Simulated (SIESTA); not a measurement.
# HgS under changes of volume

One of the cells (25.047 Å³/atom); the others are scaled copies at fixed shape and fractional positions:

```
CELL_PARAMETERS angstrom
0.00000 2.92585 2.92585
2.92585 0.00000 2.92585
2.92585 2.92585 0.00000
ATOMIC_POSITIONS crystal
Hg 0.00000 0.00000 0.00000
S 0.75000 0.75000 0.75000
```

Measurements of this composition are mostly on another form, of space group No. 152.

| Quantity | Value |
| --- | --- |
| Program | SIESTA 5.4.2 |
| Functional | AM05 |
| Potentials or basis | PseudoDojo 0.4 standard (PBEsol files) |
| Basis | DZP (energy shift 0.002 Ry) |
| Grid cutoff | 800 Ry |
| Energy shift | 0.002 Ry |
| k mesh | 8 × 8 × 8 |
| Occupations | fermi-dirac, width 0.05 eV |
| Spin | no spin polarisation |

| volume (Å³/atom) | energy over the lowest point (meV/atom) | pressure (GPa) |
| --- | --- | --- |
| 23.544 | 57.35 | 7.8 |
| 24.045 | 35.91 | 5.9 |
| 24.546 | 20.07 | 4.3 |
| 25.047 | 9.02 | 2.8 |
| 25.548 | 2.52 | 1.4 |
| 26.049 | 0.00 | 0.3 |
| 26.550 | ? | ? |

Question: What does the run at 26.550 Å³/atom give?

Answer: Energy over the lowest point 0.99 meV/atom; pressure -0.9 GPa.

Worked out: A Birch-Murnaghan fit of order 3 (a polynomial in V^(-2/3)) to the other rows has its minimum at 26.14 Å³/atom, just outside them, with B0 = V·E''(V) = 59 GPa and B' = 4.4. It gives 1.10 meV/atom at 26.550 Å³/atom, against the run's 0.99, and -dE/dV = -0.9 GPa, against -0.9.

Energies are extrapolated to zero smearing.

Caveats: semicore shells carry a single zeta, which can move pressures by several GPa and volumes by a few percent; the potentials were made for another functional, which shifts forces and pressure; the basis of atomic orbitals isn't converged, which shifts pressures, moduli and gaps.

Cost: 7 timed runs behind this (AM05 single point; inputs of 2 atoms) took 33 to 48 s of wall time each (median 39 s), on one thread of Intel Xeon at 2.5 GHz (Skylake/Cascade Lake). Launch command of the longest: `siesta HgS.fdf > HgS.out 2>&1`. The hosts were shared, so the times are rough.
